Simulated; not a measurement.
## Ti5Ge3: Electric field gradients

The cell is an entry of the Crystallography Open Database (COD), atoms as given.

```
Ti Ge
1.0
     7.53700    0.00000    0.00000
    -3.76850    6.52723    0.00000
     0.00000    0.00000    5.22300
Ti Ge
10 6
Direct
  0.33333 0.66667 0.00000
  0.66667 0.33333 0.50000
  0.66667 0.33333 0.00000
  0.33333 0.66667 0.50000
  0.23000 0.00000 0.25000
  0.23000 0.23000 0.75000
  0.00000 0.23000 0.25000
  0.77000 0.00000 0.75000
  0.77000 0.77000 0.25000
  0.00000 0.77000 0.75000
  0.60000 0.00000 0.25000
  0.60000 0.60000 0.75000
  0.00000 0.60000 0.25000
  0.40000 0.00000 0.75000
  0.40000 0.40000 0.25000
  0.00000 0.40000 0.75000
```

Atom numbers follow the list; atoms alike are taken as one site, whose name carries the number of the first.

The numbers come from a DFT calculation (PBE, plane waves and PAW (field gradients read without the response of the frozen cores, which leaves them typically 4 to 6 % off), scalar-relativistic, 420 eV cutoff, Γ-centred 5×5×6 k-points, Fermi–Dirac smearing 0.05 eV).

V_zz is the principal component of the electric field gradient with the largest magnitude, η = (V_xx − V_yy)/V_zz and C_Q = eQV_zz/h.

Ti-47: I = 5/2, Q = 302.0 mb; 73Ge: I = 9/2, Q = -196.0 mb. Nuclear quadrupole moments: year-2017 set (Pyykkö).

(1) Which values are expected at the nuclei?

Answers

(1) 

| site | atoms (order as listed) | first shell | V_zz (10²¹ V/m²) | η | C_Q (MHz) |
| --- | --- | --- | --- | --- | --- |
| Ti1 | 1, 2, 3, 4 | 2 Ti at 2.61 Å, 6 Ge at 2.65 Å | -2.17 | 0.00 | -15.9 |
| Ti5 | 5, 6, 7, 8, 9, 10 | 5 Ge at 2.62–2.91 Å, 10 Ti at 3.00–3.25 Å | -2.92 | 0.15 | -21.3 |
| Ge | 11, 12, 13, 14, 15, 16 | 9 Ti at 2.62–2.91 Å, 2 Ge at 3.02 Å | 8.97 | 0.99 | -42.5 |

An axis of threefold or higher order runs through Ti1, so V_zz lies along it and η is zero.

The largest force is 0.9 eV/Å, so the atoms aren't at the calculated equilibrium and relaxing them would move these values. With no gap above 0.1 eV, as in a metal, the gradients converge slowly in k; expect changes of a tenth or more on a denser mesh. Where η is near 1 the sign of V_zz means little.

The run took 16 s of wall time (16 s of CPU time) and 0.89 GiB at its peak, on 1 thread of AMD EPYC 9R45 (Zen 5) (x86_64; 16 cores open to the job, memory cap 3.0 GiB, no GPU), a shared host with a load of 0.2 a core.
